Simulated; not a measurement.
# SrGa₂: what changed settings do

All trials start from this input:

```yaml
crystal:
  lattice:
    - [4.3078587094, 0.0, 0.0]
    - [-2.1539293547, 3.7307150782, 0.0]
    - [0.0, 0.0, 4.80054429]
  atoms:
    - { symbol: Sr, position: [0.0, 0.0, 0.0] }
    - { symbol: Ga, position: [0.33333333, 0.66666667, 0.5] }
    - { symbol: Ga, position: [0.66666667, 0.33333333, 0.5] }
basis:
  ecutwfc: 420
kpoints:
  mp_grid: { grid: [6, 6, 4] }
hamiltonian:
  xc: pbe
scf:
  occupations: { method: gaussian, width: 0.1 }
output:
  forces: true
  stress: true
  eigenvalues: true
```

Command:

```bash
dft run input.yaml --threads 1 --pin off --max-ram 1331MiB --backend cpu --events-out ev --progress --plain --runs-dir out
```

The run converges in 7 SCF iterations on 21 irreducible k-points: pressure 1.11 GPa, no gap.

Settings here are deliberately varied, not converged. Each trial's input is given as a difference from the reference's; energies are extrapolated to zero smearing where there is one, and pressure is positive in compression.

Trial 1:

```diff
 kpoints:
-  mp_grid: { grid: [6, 6, 4] }
+  mp_grid: { kspacing: 0.42 }
 hamiltonian:
-  xc: pbe
+  xc: pbesol
 scf:
-  occupations: { method: gaussian, width: 0.1 }
+  occupations: { method: gaussian, width: 0.001 }
```

The run converges in 6 SCF iterations on 15 irreducible k-points: pressure -1.26 GPa, no gap.

Trial 2 (volume scaled):

```diff
 crystal:
   lattice:
-    - [4.3078587094, 0.0, 0.0]
-    - [-2.1539293547, 3.7307150782, 0.0]
-    - [0.0, 0.0, 4.80054429]
+    - [4.7493012382, 0.0, 0.0]
+    - [-2.3746506191, 4.1130155225, 0.0]
+    - [0.0, 0.0, 5.2924741684]
-basis:
-  ecutwfc: 420
+basis: {}
 scf:
-  occupations: { method: gaussian, width: 0.1 }
+  occupations: { method: gaussian, width: 0.071 }
```

The run converges in 7 SCF iterations on 21 irreducible k-points: energy 198 meV per atom above the reference, pressure -5.84 GPa, no gap.

Trial 3:

```diff
 hamiltonian:
-  xc: pbe
+  xc: blyp
```

The run converges in 7 SCF iterations on 21 irreducible k-points: pressure 3.29 GPa, no gap.

Wall time of the runs with 3 atoms in the input: BLYP single point, 5.6 s; PBEsol single point, 5.8 s; PBE single point (2 runs), 4.7 to 7 s each. They ran on one thread (processor not recorded). Each time covers all that its run computed. The program was a development build.
